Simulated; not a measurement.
BeCl2 with a Cl vacancy: Gradients around a point defect

Defect: a Cl vacancy, cell charge +1, 26 atoms; a cell of BeCl2 (space group P3_221) built from a COD entry, with the ions relaxed around the defect (PBE).

```cif
data_structure
_symmetry_space_group_name_H-M 'P 1'
_symmetry_Int_Tables_number 1
_cell_length_a 11.5159
_cell_length_b 11.5159
_cell_length_c 8.4008
_cell_angle_alpha 90.000
_cell_angle_beta 90.000
_cell_angle_gamma 120.000
_cell_volume 964.83
loop_
_atom_site_label
_atom_site_type_symbol
_atom_site_fract_x
_atom_site_fract_y
_atom_site_fract_z
_atom_site_occupancy
Be1 Be 0.99264 0.41597 0.84044 1
Be2 Be 0.64077 0.60784 0.44067 1
Be3 Be 0.41408 0.99802 0.16892 1
Be4 Be 0.24740 0.57711 0.63612 1
Be5 Be 0.44853 0.74103 0.30185 1
Be6 Be 0.24910 0.70893 0.98504 1
Be7 Be 0.57356 0.28892 0.35199 1
Be8 Be 0.70636 0.24616 0.02651 1
Be9 Be 0.72364 0.43112 0.70213 1
Cl10 Cl 0.39393 0.14901 0.26290 1
Cl11 Cl 0.86185 0.23465 0.92682 1
Cl12 Cl 0.71807 0.60765 0.64560 1
Cl13 Cl 0.45917 0.91390 0.36003 1
Cl14 Cl 0.06677 0.54649 0.02553 1
Cl15 Cl 0.29938 0.57013 0.41776 1
Cl16 Cl 0.40989 0.69339 0.06851 1
Cl17 Cl 0.28768 0.74292 0.73947 1
Cl18 Cl 0.73484 0.28426 0.26459 1
Cl19 Cl 0.68596 0.40150 0.93677 1
Cl20 Cl 0.57332 0.27092 0.59088 1
Cl21 Cl 0.57528 0.46626 0.28592 1
Cl22 Cl 0.54684 0.06090 0.98623 1
Cl23 Cl 0.91424 0.47203 0.65471 1
Cl24 Cl 0.15118 0.40310 0.73874 1
Cl25 Cl 0.63437 0.76855 0.37967 1
Cl26 Cl 0.23349 0.86194 0.07688 1
```

Atoms are numbered from 1 in the order listed; like atoms form one site, named after its first atom.

The vacancy sits at fractional position (0.4577, 0.5373, 0.6853).

Computed with an electronic-structure code: DFT, PBE, plane waves and PAW, scalar-relativistic, 420 eV cutoff, Γ-centred 2×2×2 k-points, Fermi–Dirac smearing 0.01 eV, cell charge +1.

V_zz is the principal component of the electric field gradient with the largest magnitude, η = (V_xx − V_yy)/V_zz and C_Q = eQV_zz/h.

Moments used: Q(35Cl) = -81.12 mb; Q(9Be) = 52.88 mb.

The last gradient column comes from a run on the pure host: its own cell of 27 atoms at the same lattice, PBE, 3×3×4 k-points, ions relaxed with PBE. Small differences can come from the two k-meshes.

**Question.** List the sites by distance from the defect with their parameters.

**Answer.** The run is not spin-polarised.

| site | atoms alike | distance (Å) | V_zz (10²¹ V/m²) | η | C_Q (MHz) | V_zz (η) in the pure host |
| --- | --- | --- | --- | --- | --- | --- |
| Cl12 | 1 | 2.71 | 11.69 | 0.60 | -22.9 | -11.55 (0.92) |
| Be4 | 1 | 2.71 | 1.00 | 0.08 | 1.28 | 0.089 (0.29) |
| Be2 | 1 | 2.76 | 0.98 | 0.05 | 1.26 | 0.10 (0.32) |
| Cl15 | 1 | 3.03 | 11.90 | 0.49 | -23.3 | -11.33 (0.99) |
| Cl24 | 1 | 3.10 | -11.94 | 0.59 | 23.4 | -11.55 (0.92) |
| Cl25 | 1 | 3.52 | 12.55 | 0.81 | -24.6 | -11.55 (0.92) |
| Cl17 | 1 | 3.78 | 10.69 | 0.83 | -21.0 | -11.33 (0.99) |
| Be9 | 1 | 3.83 | 0.21 | 0.40 | 0.264 | 0.089 (0.29) |
| Cl21 | 1 | 3.86 | 11.13 | 0.60 | -21.8 | 11.73 (0.87) |
| Cl26 | 1 | 6.41 | -11.61 | 0.84 | 22.8 | -11.55 (0.92) |
| Be3 | 1 | 6.90 | 0.097 | 0.28 | 0.124 | 0.10 (0.32) |

The nearest sites are listed, then the nearest (where missing) and the farthest of each element: 11 of 26 sites, with |V_zz| up to 12.31 on the others.

Against the pure host, among the host's own atoms, the gradient tensor moves most on Cl12 at 2.71 Å, by 9.86 along its most changed direction (V_zz from -11.55 to 11.69, now along another axis); on Be3, the farthest listed (6.90 Å), it moves by 0.08. On Cl12, Be4, Cl15, Cl25 and Cl17 the largest value lies along another axis than in the host, so the two V_zz can't be compared directly.

The defect repeats with the cell of 26 atoms, so it feels its images. Be3 lies about as near to a second image as to the first, so V_zz and η there (zeros too) aren't those beside a lone defect. A uniform background compensates the cell's charge.

The relaxation (10 steps) took 3.9 min of wall time (3.9 min of CPU time) and 1.4 GiB at its peak, on 1 thread of AMD EPYC 7R13 Processor (Zen 3) (x86_64; 16 cores open to the job, memory cap 3.0 GiB, no GPU), a shared host with a load of 0.5 a core.
